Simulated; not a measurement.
67Zn NMR of the central transition in LiNbZnO4

Cell: an entry of the Crystallography Open Database (COD) whose atoms were relaxed with PBE, the cell held.

Space group P4_322 (No. 95); a = 6.0804, c = 8.3988 Å.

| site | Wyckoff | site symmetry | x | y | z |
| --- | --- | --- | --- | --- | --- |
| Li | 4a | .2. | 0.2179 | 0.0000 | 0.2500 |
| Nb | 4b | .2. | 0.5000 | 0.2133 | 0.0000 |
| Zn | 4c | ..2 | 0.2581 | 0.2581 | 0.6250 |
| O13 | 8d | 1 | 0.2619 | 0.0171 | 0.9979 |
| O21 | 8d | 1 | 0.2651 | 0.4818 | 0.0162 |

One atom of each set is listed.

Level of theory: DFT, PBE, plane waves and PAW, scalar-relativistic, 420 eV cutoff, Γ-centred 4×4×3 k-points, Fermi–Dirac smearing 0.02 eV.

67Zn has I = 5/2 and Q = 122.0 mb (Pyykkö 2018); at 16.4 T its Larmor frequency is ν₀ = 43.8 MHz. Only the quadrupole interaction is simulated: positions count from each site's isotropic chemical shift, and J coupling is left out, as are shift anisotropy and dipolar coupling, which fast spinning averages.

(1) Give C_Q, η, the quadrupolar product P_Q = |C_Q|(1 + η²/3)^½, the second-order isotropic shift and the breadth of the pattern (fast magic-angle spinning) for each Zn site.

Results:

(1) 

```tsv
site	first shell	C_Q (MHz)	η	P_Q (MHz)	δ_QIS (ppm)	breadth (kHz)
Zn	4 O at 1.97–1.98 Å	2.03	0.62	2.15	-14.5	1.47
```

δ_QIS = −(ν_Q²/30ν₀²)[I(I+1) − 3/4](1 + η²/3) × 10⁶ ppm with ν_Q = 3|C_Q|/[2I(2I−1)]; it falls as 1/B₀² in ppm, and the breadth as 1/B₀ in kHz.

Cost: the run behind this (28 atoms in its input) took 2.6 min of wall time on one thread of Intel Xeon 6975P-C (Granite Rapids). The command was `dft run input.yaml --threads 1 --pin off --max-ram 3072MiB --backend cpu --events-out ev --progress --plain --runs-dir out`. The host was shared with other jobs. The program was a development build.
